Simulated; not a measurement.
Computed with DFT PBE, scalar-relativistic, plane waves, PAW, and for the lanthanide a 4f-in-core norm-conserving potential. All cells share a 770 eV cutoff and Γ-centred k meshes spaced about 0.3 Å⁻¹ or finer (0.25 for metals, 2π included). No spin polarisation in the final relaxations.

These are static total energies at zero pressure. All come from trial cells, and lower structures may exist.

**Question.** These unrelaxed guesses for ErSi are each relaxed within their symmetry. Order them by the energy at which they end, lowest first.
A.

Space group R3m:H (No. 160). a = 4.059 Å, b = 4.059 Å, c = 9.754 Å, α = 90.00°, β = 90.00°, γ = 120.00°
```
atom  site  symmetry       x       y       z
  Er    3a        3m  0.3333  0.6667  0.4177
  Si    3a        3m  0.3333  0.6667  0.6656
```

B.

Space group P6_3mc (No. 186). a = 3.569 Å, b = 3.569 Å, c = 7.267 Å, α = 90.00°, β = 90.00°, γ = 120.00°
```tsv
atom	site	symmetry	x	y	z
Er	2b	3m.	0.3333	0.6667	0.3207
Si	2a	3m.	0.0000	0.0000	0.4370
```

C.

Space group C2/m (No. 12). a = 6.199 Å, b = 4.523 Å, c = 3.346 Å, α = 90.00°, β = 117.54°, γ = 90.00°
```tsv
atom	site	symmetry	x	y	z
Er	2c	2/m	0.0000	0.0000	0.5000
Si	2d	2/m	0.0000	0.5000	0.5000
```

**Answer.** B (ends in P6_3/mmc, anti-nickel arsenide type, 0 meV/atom), A (ends in R-3m, 136 meV/atom), C (ends in Immm, 166 meV/atom).

Cells relaxed within their symmetry can be saddle points. A cell as deposited in COD, relaxed alike (Cmcm), lies 179 meV/atom below the lowest cell that the search refined. Some types were kept out of the candidates beforehand, so the set may lack a known form.

The lanthanide is trivalent by construction, without f bands, f moments or other valences.

Time and hardware: 7 of the runs behind this (PBE cell relaxation; inputs of 2 to 4 atoms) took 57 s to 4.1 min of wall time each (median 83 s), on one thread of Arm Neoverse V2. Launch command: `dft run input.yaml --threads 1 --pin off --max-ram 2816MiB --backend cpu --events-out ev --progress --plain --runs-dir out`. The hosts were shared with other jobs. The program was a development build.
